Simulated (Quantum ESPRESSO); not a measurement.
# VS2 (P-3m1) in Quantum ESPRESSO: notebook

The runs below take VS2 through single point, equation of state, with PBE.

Program: Quantum ESPRESSO 7.5. These are calculated values, not measurements. Logs are shortened: lines on timing, memory, paths and dates and some standing lists are left out, and cuts for length are marked.

## (1) The crystal as given

The structure is trigonal, space group P-3m1 (No. 164). The conventional cell has a = 3.270 Å, b = 3.270 Å, c = 5.933 Å, α = 90.00°, β = 90.00°, γ = 120.00°. Around V (site symmetry -3m) lie 6 S at 2.36 Å. S (site symmetry 3m) is surrounded by 3 V at 2.36 Å.

The cell is a database's computed one.

## (2) Single point, PBE, collinear spin, ferromagnetic start, 17.21 Å³/atom

The input, pw.in:

```
&CONTROL
  calculation = 'scf'
  prefix = 'pwscf'
  outdir = './tmp'
  pseudo_dir = './pseudo'
  tprnfor = .true.
  tstress = .true.
  disk_io = 'nowf'
/
&SYSTEM
  ibrav = 0
  nat = 3
  ntyp = 2
  ecutwfc = 84
  nbnd = 22
  occupations = 'smearing'
  smearing = 'fd'
  degauss = 0.00367493
  nspin = 2
  starting_magnetization(1) = 0.1538
  starting_magnetization(2) = 0
/
&ELECTRONS
  conv_thr = 6d-10
  electron_maxstep = 120
  mixing_beta = 0.3
/
ATOMIC_SPECIES
V     50.9415 V.upf
S     32.0600 S.upf
CELL_PARAMETERS angstrom
   3.2029186370    0.0000000000    0.0000000000
  -1.6014593186    2.7738089059    0.0000000000
   0.0000000000    0.0000000000    5.8119546879
ATOMIC_POSITIONS crystal
V      0.0000000000    0.0000000000    0.0000000000
S      0.3333333333    0.6666666667    0.2393766700
S      0.6666666667    0.3333333333    0.7606233300
K_POINTS automatic
8 8 4 0 0 0
```

Potentials or basis: PseudoDojo 0.4.1 SR PBE standard.

Launch:

```sh
> OMP_NUM_THREADS=1 pw.x -in pw.in > pw.out
```

pw.out:

```text
This program is part of the open-source Quantum ESPRESSO suite
     for quantum simulation of materials; please cite
         "P. Giannozzi et al., J. Phys.:Condens. Matter 21 395502 (2009);
         "P. Giannozzi et al., J. Phys.:Condens. Matter 29 465901 (2017);
         "P. Giannozzi et al., J. Chem. Phys. 152 154105 (2020);
     in publications or presentations arising from this work. More details at

     Message from routine setup:
     using ibrav=0 with symmetry is DISCOURAGED, use correct ibrav instead

     G-vector sticks info
     --------------------
     sticks:   dense  smooth     PW     G-vecs:    dense   smooth      PW
     Sum         847     847    253                36359    36359    5735

     Using Slab Decomposition

     bravais-lattice index     =            0
     lattice parameter (alat)  =       6.0526  a.u.
     unit-cell volume          =     348.4506 (a.u.)^3
     number of atoms/cell      =            3
     number of atomic types    =            2
     number of electrons       =        25.00
     number of Kohn-Sham states=           22
     kinetic-energy cutoff     =      84.0000  Ry
     charge density cutoff     =     336.0000  Ry
     scf convergence threshold =      6.0E-10
     mixing beta               =       0.3000
     number of iterations used =            8  plain     mixing
     Exchange-correlation= PBE
                           (   1   4   3   4   0   0   0)

     celldm(1)=   6.052639  celldm(2)=   0.000000  celldm(3)=   0.000000
     celldm(4)=   0.000000  celldm(5)=   0.000000  celldm(6)=   0.000000

     crystal axes: (cart. coord. in units of alat)
               a(1) = (   1.000000   0.000000   0.000000 )
               a(2) = (  -0.500000   0.866025   0.000000 )
               a(3) = (   0.000000   0.000000   1.814581 )

     reciprocal axes: (cart. coord. in units 2 pi/alat)
               b(1) = (  1.000000  0.577350 -0.000000 )
               b(2) = (  0.000000  1.154701  0.000000 )
               b(3) = (  0.000000 -0.000000  0.551091 )

     PseudoPot. # 1 for V  read from file:
     V.upf
     Pseudo is Norm-conserving + core correction, Zval = 13.0
     Generated using ONCVPSP code by D. R. Hamann
     Using radial grid of 1536 points,  6 beta functions with:
                l(1) =   0
                l(2) =   0
                l(3) =   1
                l(4) =   1
                l(5) =   2
                l(6) =   2

     PseudoPot. # 2 for S  read from file:
     S.upf
     Pseudo is Norm-conserving + core correction, Zval =  6.0
     Generated using ONCVPSP code by D. R. Hamann
     Using radial grid of 1146 points,  6 beta functions with:
                l(1) =   0
                l(2) =   0
                l(3) =   1
                l(4) =   1
                l(5) =   2
                l(6) =   2

     atomic species   valence    mass     pseudopotential
[... 23 lines left out ...]
        k(    5) = (   0.0000000   0.1443376   0.1377729), wk =   0.0234375
        k(    6) = (   0.0000000   0.1443376  -0.2755457), wk =   0.0234375
[... 27 lines left out ...]
        k(   34) = (  -0.1250000   0.3608439  -0.1377729), wk =   0.0468750
        k(   35) = (  -0.1250000   0.5051815  -0.1377729), wk =   0.0468750

     Dense  grid:    36359 G-vectors     FFT dimensions: (  36,  36,  72)

     Generating pointlists ...
     new r_m :   0.2980 (alat units)  1.8039 (a.u.) for type    1
     new r_m :   0.2980 (alat units)  1.8039 (a.u.) for type    2

     Initial potential from superposition of free atoms

     starting charge      24.9989, renormalised to      25.0000
     Starting wfcs are   18 randomized atomic wfcs +    4 random wfcs

     Self-consistent Calculation

     iteration #  1     ecut=    84.00 Ry     beta= 0.30
     Davidson diagonalization with overlap
     ethr =  1.00E-02,  avg # of iterations =  6.0

     Threshold (ethr) on eigenvalues was too large:
     Diagonalizing with lowered threshold

     Davidson diagonalization with overlap
     ethr =  5.76E-04,  avg # of iterations =  2.3

     total energy              =    -191.92698945 Ry
     estimated scf accuracy    <       0.15312318 Ry
[... 144 lines left out ...]
     iteration # 16     ecut=    84.00 Ry     beta= 0.30
     Davidson diagonalization with overlap
     ethr =  2.66E-12,  avg # of iterations =  3.4

     Magnetic moment per site  (integrated on atomic sphere of radius R)
     atom   1 (R=0.298)  charge= 10.6278  magn=  0.5511
     atom   2 (R=0.298)  charge=  3.8807  magn= -0.0210
     atom   3 (R=0.298)  charge=  3.8807  magn= -0.0210

     End of self-consistent calculation

 ------ SPIN UP ------------

          k = 0.0000 0.0000 0.0000 (  4539 PWs)   bands (ev):

   -55.9183 -29.7547 -29.7547 -29.7124  -5.5621  -3.7481   2.9657   5.8720
     5.8720   8.5624   8.6211   8.6211   8.9911   9.4979   9.4979  12.5820
    12.5820  15.7371  16.7782  18.9484  18.9484  19.7460
[... 75 lines left out ...]
   -55.9040 -29.8950 -29.7874 -29.6855  -3.4437  -3.1652   2.8508   4.1617
     5.5193   5.8655   6.7398   7.6766   8.3404   9.7016  10.2719  12.4972
    12.7743  15.0307  16.0523  17.2838  18.0704  19.4904

          k = 0.0000-0.5774-0.2755 (  4544 PWs)   bands (ev):

   -55.9040 -29.8950 -29.7874 -29.6855  -3.4810  -3.1129   2.8231   3.9309
     5.5510   5.8225   7.3521   7.7823   8.0812   9.7012  10.2567  12.3170
    13.1633  14.6921  15.6613  16.3261  18.2943  20.3253

          k = 0.1250 0.2165 0.0000 (  4523 PWs)   bands (ev):
[... 115 lines left out ...]
   -55.9040 -29.8838 -29.7987 -29.6855  -3.3779  -3.2637   3.2350   4.2215
     5.6277   5.7374   6.4942   6.6795   9.0793   9.7369  10.1431  11.9554
    12.8991  15.4473  17.1923  17.9929  18.0463  18.7762

 ------ SPIN DOWN ----------

          k = 0.0000 0.0000 0.0000 (  4539 PWs)   bands (ev):

   -55.2596 -29.1189 -29.1189 -29.0031  -5.5580  -3.7683   3.0770   6.0435
     6.0435   8.5673   9.3227   9.3227   9.4508   9.4508   9.6265  12.7362
    12.7362  15.8428  16.8796  19.0082  19.0082  19.8996
[... 75 lines left out ...]
   -55.2449 -29.2645 -29.1526 -28.9743  -3.4590  -3.1865   2.9567   4.1877
     5.6763   6.0295   6.8135   7.6625   8.8652  10.4134  10.9977  12.7606
    13.0523  15.1248  16.1376  17.3613  18.2991  19.5722

          k = 0.0000-0.5774-0.2755 (  4544 PWs)   bands (ev):

   -55.2449 -29.2645 -29.1526 -28.9743  -3.4960  -3.1352   2.9309   3.9537
     5.7129   5.9826   7.3862   7.7675   8.6381  10.4105  10.9776  12.5858
    13.4705  14.7363  15.7677  16.3950  18.5668  20.4176

          k = 0.1250 0.2165 0.0000 (  4523 PWs)   bands (ev):
[... 115 lines left out ...]
   -55.2449 -29.2529 -29.1644 -28.9744  -3.3938  -3.2832   3.3370   4.2694
     5.7789   5.8929   6.5500   6.7627   9.5773  10.3923  10.8566  12.2425
    13.1787  15.5448  17.2602  18.0741  18.1932  18.9252

     the Fermi energy is     9.2532 ev

!    total energy              =    -191.95061505 Ry
     estimated scf accuracy    <          4.9E-10 Ry
     smearing contrib. (-TS)   =      -0.00080295 Ry
     internal energy E=F+TS    =    -191.94981210 Ry

     The total energy is F=E-TS. E is the sum of the following terms:
     one-electron contribution =    -111.44936414 Ry
     hartree contribution      =      65.11545093 Ry
     xc contribution           =     -35.65319393 Ry
     ewald contribution        =    -109.96270496 Ry

     total magnetization       =     0.63 Bohr mag/cell
     absolute magnetization    =     0.78 Bohr mag/cell

     convergence has been achieved in  16 iterations

     Forces acting on atoms (cartesian axes, Ry/au):

     atom    1 type  1   force =    -0.00000000    0.00000000    0.00000000
     atom    2 type  2   force =    -0.00000000    0.00000000    0.03850968
     atom    3 type  2   force =     0.00000000    0.00000000   -0.03850968

     Total force =     0.054461     Total SCF correction =     0.000053

     Computing stress (Cartesian axis) and pressure

          total   stress  (Ry/bohr**3)                   (kbar)     P=       61.64
   0.00028268   0.00000000   0.00000000           41.58        0.00        0.00
   0.00000000   0.00028268   0.00000000            0.00       41.58        0.00
   0.00000000  -0.00000000   0.00069169            0.00       -0.00      101.75

=------------------------------------------------------------------------------=
   JOB DONE.
=------------------------------------------------------------------------------=
```

Wall time 2.4 min (1 thread of Arm Neoverse V2, shared host); peak memory 0.19 GiB.

Results:

- Free energy: -2611.6212 eV
- Pressure: 6.2 GPa
- Largest force: 0.990 eV/Å
- Band gap on the k mesh: none (metal or under the smearing width)
- Net moment: 0.63 μB per cell
- Absolute moment: 0.78 μB per cell
- Site moments: V +0.55; S -0.02 μB
- Valence electrons inside the program's atomic spheres: V 10.63; S 3.88

Caveat: this functional lacks dispersion, which binds the layers, so the pressure and a relaxed spacing across them are unreliable.

## (3) Single point, PBE, collinear spin, ferromagnetic start, 17.58 Å³/atom

pw.in, as its differences from that of step 2:

```diff
@@ -31,5 +31,5 @@
 CELL_PARAMETERS angstrom
-   3.2029186370    0.0000000000    0.0000000000
-  -1.6014593186    2.7738089059    0.0000000000
-   0.0000000000    0.0000000000    5.8119546879
+   3.2254751452    0.0000000000    0.0000000000
+  -1.6127375727    2.7933434151    0.0000000000
+   0.0000000000    0.0000000000    5.8528852948
 ATOMIC_POSITIONS crystal
```

Potentials or basis: PseudoDojo 0.4.1 SR PBE standard.

Launch:

```sh
> OMP_NUM_THREADS=1 pw.x -in pw.in > pw.out
```

It took 2.2 min on 1 thread of Arm Neoverse V2, shared host; peak memory 0.19 GiB.

It converged, with:

```yaml
Free_energy: -2611.6548 eV
Pressure: 3.7 GPa
Largest_force: 0.693 eV/Å
Band_gap_on_the_k_mesh: none (metal or under the smearing width)
Net_moment: 0.67 μB per cell
Absolute_moment: 0.86 μB per cell
Site_moments: V +0.61; S -0.03 μB
Valence_electrons_inside_the_program's_atomic_spheres: V 10.64; S 3.92
```

Caveat: this functional lacks dispersion, which binds the layers, so the pressure and a relaxed spacing across them are unreliable.

## (4) Single point, PBE, collinear spin, ferromagnetic start, 17.94 Å³/atom

pw.in, as its differences from that of step 3:

```diff
@@ -31,5 +31,5 @@
 CELL_PARAMETERS angstrom
-   3.2254751452    0.0000000000    0.0000000000
-  -1.6127375727    2.7933434151    0.0000000000
-   0.0000000000    0.0000000000    5.8528852948
+   3.2477205044    0.0000000000    0.0000000000
+  -1.6238602522    2.8126084612    0.0000000000
+   0.0000000000    0.0000000000    5.8932512966
 ATOMIC_POSITIONS crystal
```

Launch:

```sh
> OMP_NUM_THREADS=1 pw.x -in pw.in > pw.out
```

It took 2.1 min on 1 thread of Arm Neoverse V2, shared host; peak memory 0.2 GiB.

The run converged. Its results:

* Free energy: -2611.6724 eV
* Pressure: 1.5 GPa
* Largest force: 0.415 eV/Å
* Band gap on the k mesh: none (metal or under the smearing width)
* Net moment: 0.72 μB per cell
* Absolute moment: 0.96 μB per cell
* Site moments: V +0.67; S -0.04 μB
* Valence electrons inside the program's atomic spheres: V 10.66; S 3.95

Caveat: this functional lacks dispersion, which binds the layers, so the pressure and a relaxed spacing across them are unreliable.

## (5) Single point, PBE, collinear spin, ferromagnetic start, 18.31 Å³/atom

pw.in, as its differences from that of step 4:

```diff
@@ -31,5 +31,5 @@
 CELL_PARAMETERS angstrom
-   3.2477205044    0.0000000000    0.0000000000
-  -1.6238602522    2.8126084612    0.0000000000
-   0.0000000000    0.0000000000    5.8932512966
+   3.2696652275    0.0000000000    0.0000000000
+  -1.6348326138    2.8316131489    0.0000000000
+   0.0000000000    0.0000000000    5.9330717700
 ATOMIC_POSITIONS crystal
```

Launch:

```sh
> OMP_NUM_THREADS=1 pw.x -in pw.in > pw.out
```

It took 2.3 min on 1 thread of Arm Neoverse V2, shared host; peak memory 0.2 GiB.

Results (log left out):

| Property | Result |
| --- | --- |
| Free energy | -2611.6757 eV |
| Pressure | -0.5 GPa |
| Largest force | 0.154 eV/Å |
| Band gap on the k mesh | none (metal or under the smearing width) |
| Net moment | 0.77 μB per cell |
| Absolute moment | 1.05 μB per cell |
| Site moments | V +0.74; S -0.05 μB |
| Valence electrons inside the program's atomic spheres | V 10.67; S 3.98 |

Caveat: this functional lacks dispersion, which binds the layers, so the pressure and a relaxed spacing across them are unreliable.

## (6) Single point, PBE, collinear spin, ferromagnetic start, 18.68 Å³/atom

pw.in, as its differences from that of step 5:

```diff
@@ -31,5 +31,5 @@
 CELL_PARAMETERS angstrom
-   3.2696652275    0.0000000000    0.0000000000
-  -1.6348326138    2.8316131489    0.0000000000
-   0.0000000000    0.0000000000    5.9330717700
+   3.2913192707    0.0000000000    0.0000000000
+  -1.6456596354    2.8503661004    0.0000000000
+   0.0000000000    0.0000000000    5.9723647811
 ATOMIC_POSITIONS crystal
```

Potentials or basis: PseudoDojo 0.4.1 SR PBE standard.

Launch:

```sh
> OMP_NUM_THREADS=1 pw.x -in pw.in > pw.out
```

Wall time 2.4 min (1 thread of Arm Neoverse V2, shared host); peak memory 0.21 GiB.

The run converged. Its results:

- Free energy: -2611.6663 eV
- Pressure: -2.2 GPa
- Largest force: 0.090 eV/Å
- Band gap on the k mesh: none (metal or under the smearing width)
- Net moment: 0.82 μB per cell
- Absolute moment: 1.16 μB per cell
- Site moments: V +0.81; S -0.06 μB
- Valence electrons inside the program's atomic spheres: V 10.69; S 4.02

Caveat: this functional lacks dispersion, which binds the layers, so the pressure and a relaxed spacing across them are unreliable.

## (7) Single point, PBE, collinear spin, ferromagnetic start, 19.04 Å³/atom

pw.in, as its differences from that of step 6:

```diff
@@ -31,5 +31,5 @@
 CELL_PARAMETERS angstrom
-   3.2913192707    0.0000000000    0.0000000000
-  -1.6456596354    2.8503661004    0.0000000000
-   0.0000000000    0.0000000000    5.9723647811
+   3.3126920726    0.0000000000    0.0000000000
+  -1.6563460363    2.8688754898    0.0000000000
+   0.0000000000    0.0000000000    6.0111474573
 ATOMIC_POSITIONS crystal
```

Launch:

```sh
> OMP_NUM_THREADS=1 pw.x -in pw.in > pw.out
```

Run time: 2.4 min. Hardware: 1 thread of Arm Neoverse V2, shared host; peak memory 0.21 GiB.

It converged, with:

```yaml
Free_energy: -2611.6458 eV
Pressure: -3.7 GPa
Largest_force: 0.319 eV/Å
Band_gap_on_the_k_mesh: none (metal or under the smearing width)
Net_moment: 0.87 μB per cell
Absolute_moment: 1.27 μB per cell
Site_moments: V +0.88; S -0.07 μB
Valence_electrons_inside_the_program's_atomic_spheres: V 10.70; S 4.05
```

Caveat: this functional lacks dispersion, which binds the layers, so the pressure and a relaxed spacing across them are unreliable.

## (8) Single point, PBE, collinear spin, ferromagnetic start, 19.41 Å³/atom

pw.in, as its differences from that of step 7:

```diff
@@ -31,5 +31,5 @@
 CELL_PARAMETERS angstrom
-   3.3126920726    0.0000000000    0.0000000000
-  -1.6563460363    2.8688754898    0.0000000000
-   0.0000000000    0.0000000000    6.0111474573
+   3.3337925910    0.0000000000    0.0000000000
+  -1.6668962955    2.8871490748    0.0000000000
+   0.0000000000    0.0000000000    6.0494360530
 ATOMIC_POSITIONS crystal
```

Launch:

```sh
> OMP_NUM_THREADS=1 pw.x -in pw.in > pw.out
```

It took 2.5 min on 1 thread of Arm Neoverse V2, shared host; peak memory 0.21 GiB.

Results (log left out):

* Free energy: -2611.6157 eV
* Pressure: -5.0 GPa
* Largest force: 0.534 eV/Å
* Band gap on the k mesh: none (metal or under the smearing width)
* Net moment: 0.94 μB per cell
* Absolute moment: 1.40 μB per cell
* Site moments: V +0.97; S -0.09 μB
* Valence electrons inside the program's atomic spheres: V 10.71; S 4.08

Caveat: this functional lacks dispersion, which binds the layers, so the pressure and a relaxed spacing across them are unreliable.

## (9) Equation of state, PBE, collinear spin, ferromagnetic start

Potentials or basis: PseudoDojo 0.4.1 SR PBE standard.

This step only gathers the single runs of the series.

What came out:

```yaml
Equilibrium_volume: 18.22 Å³/atom
Bulk_modulus_at_fixed_shape_and_positions: 94 GPa
Pressure_derivative_of_the_bulk_modulus: 5.3
```

Energy against volume, from the lowest point:
```tsv
volume (Å³/atom)	energy (meV/atom)
17.212	18.17
17.578	6.96
17.944	1.10
18.310	0.00
18.677	3.12
19.043	9.96
19.409	20.00
```

Caveat: the cell was scaled at fixed shape and fractional positions, which overstates the stiffness of a crystal with free parameters, most of all of layers and chains; this functional lacks dispersion, which binds the layers, so the pressure and a relaxed spacing across them are unreliable.
